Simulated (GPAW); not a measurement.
The system is LiHg.

```
Hg Li
1.0
     3.28700    0.00000    0.00000
     0.00000    3.28700    0.00000
     0.00000    0.00000    3.28700
Hg Li
1 1
Direct
  0.50000 0.50000 0.50000
  0.00000 0.00000 0.00000
```

- Program: GPAW 26.7.0
- Task: relaxation of cell and atoms
- Functional: PBE
- Potentials or basis: GPAW PAW data sets (gpaw-data 1.2.1)
- Cutoff: 800 eV
- Basis: pw
- k mesh: 8 × 8 × 8
- Occupations: fermi-dirac, width 0.05 eV
- Spin: no spin polarisation

At the start: pressure 2.2 GPa; volume 17.76 Å³/atom.

How do energy, volume and symmetry change on relaxing?

Over 4 steps the energy falls by 8.2 meV/atom and the volume is 18.99 Å³/atom (+6.9 %); space group Pm-3m (No. 221, to 0.05 Å).

The path:
| step | energy change (eV) | largest force (eV/Å) | pressure (GPa) | volume (Å³) |
| --- | --- | --- | --- | --- |
| 1 | 0.0000 | 0.0000 | 2.24 | 35.51 |
| 2 | -0.0025 | 0.0000 | 2.02 | 35.70 |
| 3 | -0.0158 | 0.0000 | 0.33 | 37.58 |
| 4 | -0.0164 | 0.0000 | 0.01 | 37.97 |

Final structure:
```
CELL_PARAMETERS angstrom
3.36116 0.00000 0.00000
0.00000 3.36116 0.00000
0.00000 0.00000 3.36116
ATOMIC_POSITIONS crystal
Hg 0.50000 0.50000 0.50000
Li 0.00000 0.00000 0.00000
```

Caveat: the real-space grid changes only in steps as the cell moves.

Run time: the PBE cell relaxation behind this (2 atoms in its input) needed 74 s (wall time) on one thread of Arm Neoverse V1. The host was shared, so the time is rough.
